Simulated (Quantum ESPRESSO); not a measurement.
# Nb (Im-3m) in Quantum ESPRESSO: a series of runs

The runs below take Nb through phonons, with AM05, RPBE, vdW-DF-cx.

Program: Quantum ESPRESSO 7.5. These are calculated values, not measurements. Logs are shortened: lines on timing, memory, paths and dates and some standing lists are left out, and cuts for length are marked.

## (1) The structure

Symmetry: Im-3m, No. 229, cubic system. The conventional cell has a = 3.328 Å, b = 3.328 Å, c = 3.328 Å, α = 90.00°, β = 90.00°, γ = 90.00°. Nb (site symmetry m-3m) has 8 Nb at 2.88 Å as nearest neighbours.

## (2) Phonons, AM05

File pw.in:

```
&CONTROL
  calculation = 'scf'
  prefix = 'pwscf'
  outdir = './tmp'
  pseudo_dir = './pseudo'
  tprnfor = .true.
  tstress = .true.
  disk_io = 'low'
/
&SYSTEM
  ibrav = 0
  nat = 1
  ntyp = 1
  ecutwfc = 45
  ecutrho = 360
  nbnd = 12
  input_dft = 'XC-000I-000I-120L-135L-000I-000I'
  occupations = 'smearing'
  smearing = 'mv'
  degauss = 0.01469973
/
&ELECTRONS
  conv_thr = 2d-10
  electron_maxstep = 120
  mixing_beta = 0.5
/
ATOMIC_SPECIES
Nb    92.9064 nb_pbe_v1.uspp.F.UPF
CELL_PARAMETERS angstrom
  -1.6639500000    1.6639500000    1.6639500000
   1.6639500000   -1.6639500000    1.6639500000
   1.6639500000    1.6639500000   -1.6639500000
ATOMIC_POSITIONS crystal
Nb     0.0000000000    0.0000000000    0.0000000000
K_POINTS automatic
11 11 11 0 0 0
```

File relax.in:

```
&CONTROL
  calculation = 'vc-relax'
  prefix = 'pwscf'
  outdir = './tmp'
  pseudo_dir = './pseudo'
  tprnfor = .true.
  tstress = .true.
  disk_io = 'low'
  nstep = 40
  forc_conv_thr = 0.0001
  etot_conv_thr = 1d-06
/
&SYSTEM
  ibrav = 0
  nat = 1
  ntyp = 1
  ecutwfc = 45
  ecutrho = 360
  nbnd = 12
  input_dft = 'XC-000I-000I-120L-135L-000I-000I'
  occupations = 'smearing'
  smearing = 'mv'
  degauss = 0.01469973
/
&ELECTRONS
  conv_thr = 2d-10
  electron_maxstep = 120
  mixing_beta = 0.5
/
&IONS
  ion_dynamics = 'bfgs'
/
&CELL
  cell_dynamics = 'bfgs'
  press = 0
  press_conv_thr = 0.2
/
ATOMIC_SPECIES
Nb    92.9064 nb_pbe_v1.uspp.F.UPF
CELL_PARAMETERS angstrom
  -1.6639500000    1.6639500000    1.6639500000
   1.6639500000   -1.6639500000    1.6639500000
   1.6639500000    1.6639500000   -1.6639500000
ATOMIC_POSITIONS crystal
Nb     0.0000000000    0.0000000000    0.0000000000
K_POINTS automatic
11 11 11 0 0 0
```

File scf2.in:

```
&CONTROL
  calculation = 'scf'
  prefix = 'pwscf'
  outdir = './tmp'
  pseudo_dir = './pseudo'
  tprnfor = .true.
  tstress = .true.
  disk_io = 'low'
/
&SYSTEM
  ibrav = 0
  nat = 1
  ntyp = 1
  ecutwfc = 45
  ecutrho = 360
  nbnd = 12
  input_dft = 'XC-000I-000I-120L-135L-000I-000I'
  occupations = 'smearing'
  smearing = 'mv'
  degauss = 0.01469973
/
&ELECTRONS
  conv_thr = 1d-13
  electron_maxstep = 120
  mixing_beta = 0.5
  startingpot = 'file'
  startingwfc = 'file'
/
ATOMIC_SPECIES
Nb    92.9064 nb_pbe_v1.uspp.F.UPF
CELL_PARAMETERS angstrom
  -1.6362633061    1.6362633061    1.6362633061
   1.6362633061   -1.6362633061    1.6362633061
   1.6362633061    1.6362633061   -1.6362633061
ATOMIC_POSITIONS crystal
Nb     0.0000000000    0.0000000000    0.0000000000
K_POINTS automatic
11 11 11 0 0 0
```

File ph.in:

```
phonons of Nb
&INPUTPH
  prefix = 'pwscf'
  outdir = './tmp'
  tr2_ph = 1d-18
  fildyn = 'dyn'
  niter_ph = 90
  alpha_mix(1) = 0.4
/
0.4330127019 0.4330127019 0.0000000000
```

Potentials or basis: GBRV 1.5 PBE.

Launch:

```console
$ OMP_NUM_THREADS=1 mpirun -n 4 pw.x -nk 4 -in pw.in > pw.out
$ OMP_NUM_THREADS=1 mpirun -n 4 pw.x -nk 4 -in relax.in > relax.out
$ OMP_NUM_THREADS=1 mpirun -n 4 pw.x -nk 4 -in scf2.in > scf2.out
$ OMP_NUM_THREADS=1 mpirun -n 4 ph.x -nk 4 -in ph.in > ph.out
```

pw.out:

```text
This program is part of the open-source Quantum ESPRESSO suite
     for quantum simulation of materials; please cite
         "P. Giannozzi et al., J. Phys.:Condens. Matter 21 395502 (2009);
         "P. Giannozzi et al., J. Phys.:Condens. Matter 29 465901 (2017);
         "P. Giannozzi et al., J. Chem. Phys. 152 154105 (2020);
     in publications or presentations arising from this work. More details at

     IMPORTANT: XC functional enforced from input :
     Exchange-correlation= XC-000I-000I-120L-135L-000I-000I
                           (   0   0 120 135   0   0   0)
     Any further DFT definition will be discarded
     Please, verify this is what you really want

     Message from routine setup:
     using ibrav=0 with symmetry is DISCOURAGED, use correct ibrav instead

     K-points division:     npool     =       4
     Subspace diagonalization in iterative solution of the eigenvalue problem:
     a serial algorithm will be used

     G-vector sticks info
     --------------------
     sticks:   dense  smooth     PW     G-vecs:    dense   smooth      PW
     Sum         801     399    129                14363     5089     959

     Using Slab Decomposition

     bravais-lattice index     =            0
     lattice parameter (alat)  =       5.4463  a.u.
     unit-cell volume          =     124.3591 (a.u.)^3
     number of atoms/cell      =            1
     number of atomic types    =            1
     number of electrons       =        13.00
     number of Kohn-Sham states=           12
     kinetic-energy cutoff     =      45.0000  Ry
     charge density cutoff     =     360.0000  Ry
     scf convergence threshold =      2.0E-10
     mixing beta               =       0.5000
     number of iterations used =            8  plain     mixing
     Exchange-correlation= XC-000I-000I-120L-135L-000I-000I
                           (   0   0 120 135   0   0   0)

     celldm(1)=   5.446278  celldm(2)=   0.000000  celldm(3)=   0.000000
     celldm(4)=   0.000000  celldm(5)=   0.000000  celldm(6)=   0.000000

     crystal axes: (cart. coord. in units of alat)
               a(1) = (  -0.577350   0.577350   0.577350 )
               a(2) = (   0.577350  -0.577350   0.577350 )
               a(3) = (   0.577350   0.577350  -0.577350 )

     reciprocal axes: (cart. coord. in units 2 pi/alat)
               b(1) = ( -0.000000  0.866025  0.866025 )
               b(2) = (  0.866025 -0.000000  0.866025 )
               b(3) = (  0.866025  0.866025  0.000000 )

     PseudoPot. # 1 for Nb read from file:
     nb_pbe_v1.uspp.F.UPF
     Pseudo is Ultrasoft + core correction, Zval = 13.0
     Generated by new atomic code, or converted to UPF format
     Using radial grid of  887 points,  6 beta functions with:
                l(1) =   0
                l(2) =   0
                l(3) =   1
                l(4) =   1
                l(5) =   2
                l(6) =   2
     Q(r) pseudized with  6 coefficients,  rinner =    1.000   1.000   1.000
                                                       1.000   1.000

     atomic species   valence    mass     pseudopotential
     Nb               13.00    92.90640     Nb( 1.00)

     48 Sym. Ops., with inversion, found

   Cartesian axes

     site n.     atom                  positions (alat units)
         1        Nb     tau(   1) = (   0.0000000   0.0000000   0.0000000  )

     number of k points=    56  Marzari-Vanderbilt smearing, width (Ry)=  0.0147
                       cart. coord. in units 2pi/alat
        k(    1) = (   0.0000000   0.0000000   0.0000000), wk =   0.0015026
        k(    2) = (   0.0787296   0.0787296   0.0000000), wk =   0.0180316
        k(    3) = (   0.1574592   0.1574592   0.0000000), wk =   0.0180316
        k(    4) = (   0.2361887   0.2361887   0.0000000), wk =   0.0180316
        k(    5) = (   0.3149183   0.3149183   0.0000000), wk =   0.0180316
        k(    6) = (   0.3936479   0.3936479   0.0000000), wk =   0.0180316
[... 48 lines left out ...]
        k(   55) = (  -0.7872958  -0.0787296  -0.0787296), wk =   0.0120210
        k(   56) = (  -0.0000000  -0.0000000   0.7872958), wk =   0.0090158

     Dense  grid:    14363 G-vectors     FFT dimensions: (  36,  36,  36)

     Smooth grid:     5089 G-vectors     FFT dimensions: (  24,  24,  24)

     WARNING: libxc functional with ID  120 depends
      on external parameters: check the user_guide of
      QE if you need to modify them or to check their
      default values.

     WARNING: libxc functional with ID  135 depends
      on external parameters: check the user_guide of
      QE if you need to modify them or to check their
      default values.

     Initial potential from superposition of free atoms

     starting charge      12.9973, renormalised to      13.0000
     Starting wfcs are   13 randomized atomic wfcs

     Self-consistent Calculation

     iteration #  1     ecut=    45.00 Ry     beta= 0.50
     Davidson diagonalization with overlap
     ethr =  1.00E-02,  avg # of iterations =  4.3

     Threshold (ethr) on eigenvalues was too large:
     Diagonalizing with lowered threshold

     Davidson diagonalization with overlap
     ethr =  8.80E-04,  avg # of iterations =  1.1

     total energy              =    -117.69466692 Ry
     estimated scf accuracy    <       0.11574057 Ry

     iteration #  2     ecut=    45.00 Ry     beta= 0.50
     Davidson diagonalization with overlap
     ethr =  8.90E-04,  avg # of iterations =  2.0

     total energy              =    -117.70999608 Ry
     estimated scf accuracy    <       0.00410574 Ry

     iteration #  3     ecut=    45.00 Ry     beta= 0.50
     Davidson diagonalization with overlap
     ethr =  3.16E-05,  avg # of iterations =  2.7

     total energy              =    -117.71045133 Ry
     estimated scf accuracy    <       0.00043401 Ry
[... 19 lines left out ...]
     total energy              =    -117.71047788 Ry
     estimated scf accuracy    <          6.2E-09 Ry

     iteration #  7     ecut=    45.00 Ry     beta= 0.50
     Davidson diagonalization with overlap
     ethr =  4.78E-11,  avg # of iterations =  3.1

     total energy              =    -117.71047787 Ry
     estimated scf accuracy    <       0.00000001 Ry

     iteration #  8     ecut=    45.00 Ry     beta= 0.50
     Davidson diagonalization with overlap
     ethr =  4.78E-11,  avg # of iterations =  2.0

     End of self-consistent calculation

          k = 0.0000 0.0000 0.0000 (   627 PWs)   bands (ev):

   -36.8323 -12.2078 -12.2078 -12.2078  11.4832  17.7891  17.7891  17.7891
    20.6227  20.6227  31.4669  31.4669

          k = 0.0787 0.0787 0.0000 (   631 PWs)   bands (ev):

   -36.8146 -12.3171 -12.2412 -12.2087  11.8119  17.5888  17.7321  18.1066
    20.3406  20.6257  31.7226  32.0381

          k = 0.1575 0.1575 0.0000 (   633 PWs)   bands (ev):

   -36.7668 -12.6029 -12.3296 -12.2111  12.6734  17.1002  17.4705  19.0272
    20.0368  20.6719  32.0285  33.3228

          k = 0.2362 0.2362 0.0000 (   636 PWs)   bands (ev):

   -36.7034 -12.9630 -12.4433 -12.2143  13.5928  16.5418  17.3343  20.1971
    20.4437  20.8221  31.2727  32.7167
[... 248 lines left out ...]
   -36.4760 -13.1446 -12.9994 -12.9478  14.2409  14.4175  20.5774  20.7862
    22.7792  25.3040  28.2061  28.8563

          k =-0.7873-0.0787-0.0787 (   646 PWs)   bands (ev):

   -36.4633 -13.1013 -13.1013 -12.9590  14.1224  14.1224  20.6904  22.3744
    22.3744  26.9506  26.9506  27.3576

          k =-0.0000-0.0000 0.7873 (   650 PWs)   bands (ev):

   -36.4511 -13.0889 -13.0688 -13.0688  13.8703  13.9213  22.3115  22.3115
    22.7588  25.8109  27.0351  27.0351

     the Fermi energy is    17.3715 ev

!    total energy              =    -117.71047788 Ry
     estimated scf accuracy    <          1.6E-10 Ry
     smearing contrib. (-TS)   =       0.00029278 Ry
     internal energy E=F+TS    =    -117.71077066 Ry

     The total energy is F=E-TS. E is the sum of the following terms:
     one-electron contribution =     -16.81421426 Ry
     hartree contribution      =      15.06824975 Ry
     xc contribution           =     -18.16736640 Ry
     ewald contribution        =     -97.79743974 Ry

     convergence has been achieved in   8 iterations

     Forces acting on atoms (cartesian axes, Ry/au):

     atom    1 type  1   force =     0.00000000    0.00000000    0.00000000

     Total force =     0.000000     Total SCF correction =     0.000000

     Computing stress (Cartesian axis) and pressure

          total   stress  (Ry/bohr**3)                   (kbar)     P=      -84.01
  -0.00057108  -0.00000000  -0.00000000          -84.01       -0.00       -0.00
  -0.00000000  -0.00057108  -0.00000000           -0.00      -84.01       -0.00
  -0.00000000  -0.00000000  -0.00057108           -0.00       -0.00      -84.01

=------------------------------------------------------------------------------=
   JOB DONE.
=------------------------------------------------------------------------------=
```

scf2.out:

```text
This program is part of the open-source Quantum ESPRESSO suite
     for quantum simulation of materials; please cite
         "P. Giannozzi et al., J. Phys.:Condens. Matter 21 395502 (2009);
         "P. Giannozzi et al., J. Phys.:Condens. Matter 29 465901 (2017);
         "P. Giannozzi et al., J. Chem. Phys. 152 154105 (2020);
[... 470 lines left out ...]
   0.00000000  -0.00000113   0.00000000            0.00       -0.17        0.00
   0.00000000   0.00000000  -0.00000113            0.00        0.00       -0.17

=------------------------------------------------------------------------------=
   JOB DONE.
=------------------------------------------------------------------------------=
```

Wall time 51 s (4 MPI ranks of Intel Xeon Platinum 8488C (Sapphire Rapids), shared host); peak memory 0.36 GiB.

Results:

* Free energy: -1601.5553 eV
* Relaxed volume: 17.52 Å³/atom
* Relaxed cell: a = 2.834 Å, b = 2.834 Å, c = 2.834 Å, α = 109.47°, β = 109.47°, γ = 109.47°
* Space group after relaxing (to 0.05 Å): Im-3m (No. 229)
* Pressure after relaxing: 0.0 GPa
* Band gap on the k mesh: none (metal or under the smearing width)
* Highest phonon frequency at the q point run: 141 cm⁻¹

Step by step:
| step | energy change (eV) | largest force (eV/Å) | pressure (GPa) | volume (Å³) |
| --- | --- | --- | --- | --- |
| 1 | 0.0000 | 0.0000 | -8.40 | 18.43 |
| 2 | -0.0240 | 0.0000 | -1.28 | 17.65 |
| 3 | -0.0245 | 0.0000 | 0.07 | 17.52 |
| 4 | -0.0245 | 0.0000 | 0.00 | 17.52 |

Final structure:
```
Nb
1.0
    -1.63626    1.63626    1.63626
     1.63626   -1.63626    1.63626
     1.63626    1.63626   -1.63626
Nb
1
Direct
  0.00000 0.00000 0.00000
```

Levels at points of the mesh, in eV from the Fermi level:
| k point | band 3 | band 4 | band 5 | band 6 | band 7 | band 8 | band 9 | band 10 |
| --- | --- | --- | --- | --- | --- | --- | --- | --- |
| (0.00, 0.00, 0.00) | -29.40 | -29.40 | -5.98 | 0.40 | 0.40 | 0.40 | 3.41 | 3.41 |

Phonon frequencies in cm⁻¹ (negative: imaginary):
| q point | frequencies |
| --- | --- |
| (0.000, 0.000, 0.500) | 119 133 141 |

Phonon modes at q = (0.000, 0.000, 0.500) in reciprocal lattice units:
| mode | symmetry | cm⁻¹ |
| --- | --- | --- |
| 1 | B_2u | 119 |
| 2 | B_3u | 133 |
| 3 | B_1u | 141 |

Caveat: the potentials were made for another functional, which shifts forces and pressure; the q point doesn't lie on the k mesh, which can shift a metal's frequencies strongly unless the mesh is converged.

(Part 1 of 2 ends here.)
